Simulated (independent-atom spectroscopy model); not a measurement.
Calculated with the Sherman equation for a thick sample under monochromatic light: primary fluorescence only, ideal detector. Only a fixed set of main lines is modelled (Kα, Kβ; from Sc Lℓ, Lη, Lα, Lβ1-4,6,15, Lγ1-3; from Gd Mα and Mβ, which are rough), and Siegbahn partners within 80 eV are merged at their weighted mean. Lines under 1 keV or 0.3 % are left out. Conditions: 17.479 keV photons, incidence 45°, take-off 45° from the surface.

Q: Every element of the compound shows at least one peak. Which elements are present, and in what ratio?

```csv
energy (keV),relative intensity
2.307,28.1
2.464,2.1
4.509,100.0
4.932,16.4
```

A: TiS₃. Assignments: 2.307 S Kα1,2, 2.464 S Kβ1,3, 4.509 Ti Kα1,2, 4.932 Ti Kβ1,3. In a thick sample the intensity ratios also depend on absorption in the matrix, so the composition follows only by matching a full calculation.
